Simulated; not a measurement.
A plane-wave DFT run (scalar-relativistic PAW potentials unless the input names others): input and command.

```yaml
crystal:
  lattice:
    - [2.5924544641, 1.4967542827, 4.5626303928]
    - [-2.5924544641, 1.4967542827, 4.5626303928]
    - [0.0, -2.9935085654, 4.5626303928]
  atoms:
    - { symbol: Li, position: [0.25, 0.25, 0.25] }
    - { symbol: Li, position: [0.75, 0.75, 0.75] }
    - { symbol: Nb, position: [0.0, 0.0, 0.0] }
    - { symbol: Nb, position: [0.5, 0.5, 0.5] }
    - { symbol: O, position: [0.1284375215, 0.3715624785, 0.75] }
    - { symbol: O, position: [0.75, 0.1284375215, 0.3715624785] }
    - { symbol: O, position: [0.3715624785, 0.75, 0.1284375215] }
    - { symbol: O, position: [0.25, 0.8715624785, 0.6284375215] }
    - { symbol: O, position: [0.8715624785, 0.6284375215, 0.25] }
    - { symbol: O, position: [0.6284375215, 0.25, 0.8715624785] }
basis:
  ecutwfc: 500
kpoints:
  mp_grid: { grid: [6, 6, 6] }
hamiltonian:
  xc: r2scan
scf:
  occupations: { method: gaussian, width: 0.02 }
  max_iter: 75
output:
  forces: true
  eigenvalues: true
  stress: true
total_charge: 10
```

```bash
dft run input.yaml --threads 2 --pin off --max-ram 5120MiB --backend cpu --events-out ev --progress --plain --runs-dir out
```

Abridged log:
```
Pseudopotentials: kind: paw
Pseudopotential: Li, paw, valence charge 3, recommended cutoff 500 eV (meta_gga)
Pseudopotential: Nb, paw, valence charge 13, recommended cutoff 500 eV (meta_gga)
Pseudopotential: O, paw, valence charge 6, recommended cutoff 500 eV (meta_gga)
Functional definition: r2SCAN
Crystal: 10 atoms, lattice volume = 106.225 Å³
Basis set: ecut = 500 eV, 2699 PW (Γ), exchange–correlation on 160×160×160 points (64 copies of the dense FFT grid, shifted against one another)
Bands: 39, of which v1, the nominal top of the filled ones, is band 29 counted from 1 (28 counted from 0)
Symmetry: 12 space group operations
Space group: R-3c (ITA 167), of the structure as read, at distance tolerance 4.7e-5 Å
k-points: 32 of 216
Initial density: superposition of atomic densities (neutral atoms scaled as one to the charged cell's electrons: chi_scale 0, normalization atom), corrected by the library's trained network
Initial wavefunctions: pseudopotential atomic-orbital guess
Functional: x = r2scan, c = r2scan; τ floored in thin density (d = 2e-4 eV/Å³)
SCF iter   1: F=—  HF=-13026.904600 eV  |F-HF|=—  |Δ(HF+E_count)|=         —  Δρ=2.28e-1  dr2=6.37e1  dr2_τ=2.97e0  ethr=1.77e-3  ⟨swp⟩=6.2  Hψ=5085  notcnv=0
SCF iter   2: F=—  HF=-13016.249557 eV  |F-HF|=—  |Δ(HF+E_count)|=    1.07e1  Δρ=1.29e-1  dr2=1.23e1  dr2_τ=2.24e0  ethr=1.77e-3  ⟨swp⟩=3.0  Hψ=2679  notcnv=0  defer=155
SCF iter   3: F=—  HF=-13014.199013 eV  |F-HF|=—  |Δ(HF+E_count)|=    2.05e0  Δρ=4.07e-2  dr2=3.05e0  dr2_τ=3.36e-1  ethr=1.77e-3  ⟨swp⟩=3.0  Hψ=2743  notcnv=0  defer=150
SCF iter   4: F=—  HF=-13013.905124 eV  |F-HF|=—  |Δ(HF+E_count)|=   2.94e-1  Δρ=2.06e-2  dr2=4.92e-1  dr2_τ=2.87e-2  ethr=1.77e-3  ⟨swp⟩=2.1  Hψ=2232  notcnv=0  defer=150
SCF iter   5: F=—  HF=-13013.951671 eV  |F-HF|=—  |Δ(HF+E_count)|=   4.65e-2  Δρ=6.67e-3  dr2=4.12e-2  dr2_τ=3.95e-3  ethr=8.48e-4  ⟨swp⟩=3.1  Hψ=2569  notcnv=0  defer=149
SCF iter   6: F=—  HF=-13013.955370 eV  |F-HF|=—  |Δ(HF+E_count)|=   3.70e-3  Δρ=2.34e-3  dr2=3.41e-3  dr2_τ=1.33e-4  ethr=7.10e-5  ⟨swp⟩=2.2  Hψ=1806  notcnv=0  defer=149
SCF iter   7: F=—  HF=-13013.956411 eV  |F-HF|=—  |Δ(HF+E_count)|=   1.04e-3  Δρ=5.51e-4  dr2=7.16e-4  dr2_τ=2.37e-5  ethr=5.88e-6  ⟨swp⟩=2.0  Hψ=2123  notcnv=0  defer=149
SCF iter   8: F=—  HF=-13013.956538 eV  |F-HF|=—  |Δ(HF+E_count)|=   1.27e-4  Δρ=4.35e-4  dr2=1.25e-4  dr2_τ=7.41e-6  ethr=1.23e-6  ⟨swp⟩=2.6  Hψ=1794  notcnv=0  defer=149
SCF iter   9: F=—  HF=-13013.956530 eV  |F-HF|=—  |Δ(HF+E_count)|=   7.49e-6  Δρ=1.01e-4  dr2=4.20e-6  dr2_τ=2.79e-7  ethr=2.15e-7  ⟨swp⟩=2.1  Hψ=1583  notcnv=0  defer=149
SCF iter  10: F=—  HF=-13013.956535 eV  |F-HF|=—  |Δ(HF+E_count)|=   4.44e-6  Δρ=3.94e-5  dr2=3.48e-7  dr2_τ=3.79e-8  ethr=7.23e-9  ⟨swp⟩=2.0  Hψ=1960  notcnv=0  defer=149
SCF iter  11: F=-13013.956535 eV  HF=-13013.956535 eV  |F-HF|=2.50e-9  |Δ(HF+E_count)|=   1.38e-7  Δρ=8.62e-6  dr2=1.99e-8  dr2_τ=1.38e-9  ethr=1.72e-10  ⟨swp⟩=10.8  Hψ=5709  notcnv=0
SCF 1 converged in 11 iterations: F = -13013.956535 eV  dr2 = 1.99e-8
SCF converged after 11 iterations
Free energy (F): -13013.956535 eV
Harris-Foulkes:  -13013.956535 eV  (|F-HF|=2.50e-9)
Internal energy: -13013.954266 eV  (E = F + TS)
E sigma→0 (E₀):  -13013.955400 eV
Entropy (-TS):   -0.002269 eV (-0.227 meV/atom)
Fermi energy:    3.415843 eV
--- Forces (eV/Å), atoms counted from 1 ---
  atom   1  Li     0.00000000     0.00000000     0.00000000
  atom   2  Li     0.00000000     0.00000000     0.00000000
  atom   3  Nb     0.00000000     0.00000000     0.00000000
  atom   4  Nb     0.00000000     0.00000000     0.00000000
  atom   5  O     -0.85123809     0.00000000     0.00000000
  atom   6  O      0.42561904    -0.73719381     0.00000000
  atom   7  O      0.42561904     0.73719381     0.00000000
  atom   8  O     -0.42561904     0.73719381     0.00000000
  atom   9  O      0.85123809     0.00000000     0.00000000
  atom  10  O     -0.42561904    -0.73719381     0.00000000
--- Stress (GPa, compression-positive) ---
       82.203066       0.000000       0.000000
        0.000000      82.203066       0.000000
        0.000000       0.000000      72.797016
  P = ⅓ Tr σ = 79.0677 GPa (790.677 kbar)
```

Question: Find the fault.

Answer: The fault is a net charge on a solid that should be neutral, 10 electrons a cell too few, offset by a uniform background, so that energy and pressure hang on that convention (total_charge: not typed → 10, the first being the value of the sound run). Setting it back cures it. The run converged all the same, with a total energy on another zero, pressure 79.07 GPa (with the neutralising background of the charged cell), largest force 0.851 eV/Å, no gap on the mesh, so convergence alone doesn't show that an input is right. A reference run from the same start on usual settings converged with pressure -0.02 GPa, largest force 0.002 eV/Å, gap on the mesh 2.98 eV.

Time: 11 s on 2 threads of Intel(R) Xeon(R) Platinum 8259CL CPU @ 2.50GHz (Skylake/Cascade Lake), on a shared host, peak memory 0.78 GiB.